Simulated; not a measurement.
## Ti3O5: field gradients at two levels of theory

Cell: a computed structure from the Materials Project (it need not be an observed phase).

Space group Cmcm (No. 63); a = 3.7715, b = 9.8281, c = 10.0115 Å.

```
site  Wyckoff  site symmetry       x       y       z
 Ti1       4c            m2m  0.5000  0.8006  0.2500
 Ti3       8f            m..  0.5000  0.1302  0.0581
  O7       4c            m2m  0.5000  0.7709  0.7500
  O9       8f            m..  0.5000  0.0521  0.8774
 O13       8f            m..  0.5000  0.6827  0.4322
```

One atom of each set is listed; the run and its k-mesh use a cell of 16 atoms with edges of 5.26, 5.26, 10.01 Å.

First run. The numbers come from a DFT calculation (PBE, plane waves and PAW, scalar-relativistic, 420 eV cutoff, Γ-centred 9×9×3 k-points, Fermi–Dirac smearing 0.05 eV).

| site | V_zz (10²¹ V/m²) | η |
| --- | --- | --- |
| Ti1 | 1.10 | 0.19 |
| Ti3 | -0.85 | 0.51 |
| O7 | -2.16 | 0.50 |
| O9 | -1.18 | 0.95 |
| O13 | -0.78 | 0.83 |

Second run. The same atoms and settings, except that the functional is r2SCAN, the cutoff is 500 eV and the mesh is 9×9×4.

**Question.** Given the first result, estimate the second.

**Answer.** 

| site | V_zz | η | change of V_zz |
| --- | --- | --- | --- |
| Ti1 | 1.19 | 0.49 | +0.09 |
| Ti3 | -0.43 | 1.00 | +0.42 |
| O7 | -2.01 | 0.52 | +0.15 |
| O9 | -1.22 | 0.68 | -0.04 |
| O13 | -0.83 | 0.78 | -0.05 |

The largest change of V_zz is on Ti3, from -0.85 to -0.43. In per cent, |V_zz| changes by -7 on O (all sites that start above 2). Where |V_zz| stays above 0.1, η moves most on Ti3, from 0.51 to 1.00.

The largest force is 0.3 eV/Å, so the atoms aren't at the calculated equilibrium and relaxing them would move these values. Semilocal functionals can leave a metal where correlation in the d or f shell opens a gap in the real compound, and that would change the values at and beside Ti.

Of two timed runs behind this (inputs of 16 atoms), the shorter took 63 s of wall time and the longer 3.5 min, on one thread of Arm Neoverse V1. Launch command: `dft run input.yaml --threads 1 --pin off --max-ram 2560MiB --backend cpu --events-out ev --progress --plain --runs-dir out`. The hosts were shared with other jobs. The program was a development build.
